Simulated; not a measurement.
# From barrier to diffusion: Sb in AlN

The calculation used DFT PBE, scalar-relativistic, plane waves, PAW. Run with 420 eV cutoff, 2×2×2 k-mesh, shifted by half a step, Gaussian smearing of 0.02 eV, no spin polarisation.

Host crystal, relaxed:

```
Al N
1.0
     0.00000    2.20159    2.20159
     2.20159    0.00000    2.20159
     2.20159    2.20159    0.00000
Al N
1 1
Direct
  0.00000 0.00000 0.00000
  0.75000 0.75000 0.75000
```

In a supercell of 32 host sites, Sb trades places with a neighbouring N vacancy, moving 2.73 Å. Climbing-image nudged elastic band at fixed cell; the order of the saddle wasn't checked, and the small cell leaves errors of about a tenth of an eV.

A cell with an odd number of electrons and no spin polarisation is a metal by construction and may be lower with spin. Spin-orbit coupling is left out, which matters for the bands and energies of heavy elements.

```csv
image,path (Å),E − E(0) (eV)
0,0.00,0.000
1,0.82,0.473
2,1.64,1.213
3,2.45,1.854
4,3.27,1.212
5,4.09,0.471
6,4.90,0.000
```

Problem. What are the barriers forward and back, and what attempt frequency does the shape suggest?

Solution. Forward 1.85 eV, back 1.85 eV, the ends being level. For a sinusoidal profile E_b sin²(πx/l), with the Sb atom alone moving, ν = (1/l)√(E_b/2m) = 3.1×10¹² s⁻¹, within an order of magnitude of the customary 10¹³ s⁻¹; a true prefactor needs the vibrations at the minimum and at the saddle.

Problem. With ν = 10¹³ s⁻¹, how often does the exchange happen at 300, 600 and 1000 K once atom and vacancy are neighbours, taking the host as solid throughout? Does that give the diffusivity?

Solution. k = ν exp(−E_b/k_BT):
| T (K) | k (1/s) | wait (s) |
| --- | --- | --- |
| 300 | 7.3×10⁻¹⁹ | 1.4×10¹⁸ |
| 600 | 2.7×10⁻³ | 371 |
| 1000 | 4554 | 2.2×10⁻⁴ |

No. The atom can jump only when a vacancy is beside it, so where vacancies are thermal the activation energy of diffusion adds the vacancy's formation energy less any binding to Sb; where doping, quenching or off-stoichiometry fixes their number, it doesn't. And repeated exchanges only swap the two back and forth: Sb gets on when the vacancy moves round it by other jumps, which the correlation factor counts. An error of 0.1 eV in the barrier changes k by a factor of 48 at 300 K and 3.2 at 1000 K.

Cost: 1 run of about 10 core-minutes, on AMD EPYC 7B13 (Zen 3) (shared hosts).